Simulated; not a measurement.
LaSF, a database entry at a rescaled volume

```
F La S
1.0
     4.01005    0.00000    0.00000
     0.00000    4.01005    0.00000
     0.00000    0.00000    6.91837
F La S
2 2 2
Direct
  0.75000 0.25000 0.00000
  0.25000 0.75000 0.00000
  0.25000 0.25000 0.23050
  0.75000 0.75000 0.76950
  0.25000 0.25000 0.64800
  0.75000 0.75000 0.35200
```

Level: PBE, no spin polarisation; 420 eV; 6×6×4 Γ-centred mesh; cold occupations (width 0.0151 eV); the program, fixed geometry.

How is the charge shared?

Bader charges in e: La +2.01, S -1.20, F -0.81. In the mean La gives up most and S takes most.

Which orbitals make up the band edges?

Within 0.7 eV of the edges, the states project mainly on S p (80 %) below the gap and on La d (63 %) and La f (26 %) above it.

What is the band gap?

The gap is 1.42 eV, direct at the points sampled. A semilocal functional usually gives too small a gap.

Which atom feels the largest force, and which way?

The largest is on La3 (and as large on other atoms): 0.13 eV/Å, components (0.00, 0.00, 0.13). It makes 128° with the line to a nearest neighbour, F1 at 2.56 Å.

What is the formation energy?

-3.10 eV an atom against the elements' usual phases (free molecules for gases, crystals otherwise, with no correction for O₂ or N₂), so it is bound against them; other compounds may still compete. Relaxing would lower it.

Describe some of the short contacts.

F–La at 2.56 Å: least valence density 0.25 e/Å³ and ELF 0.10 there. F–F at 2.84 Å: least valence density 0.08 e/Å³ and ELF 0.02 there, a closed-shell (ionic or weak) contact. La–S at 2.89 Å: least valence density 0.29 e/Å³ and ELF 0.28 there. These are pseudo-fields; inside the PAW spheres they differ from the all-electron ones.

Is the cell too large or too small?

The pressure is 3.8 GPa (compression positive), so with the atoms held at these fractions the cell would first expand.

Origin: a database entry at a rescaled volume. Caveats: f levels without a U or exact exchange are poorly placed.

The run behind this (6 atoms in its input) needed 36 s of wall time on one thread (processor not recorded). The program was a development build.
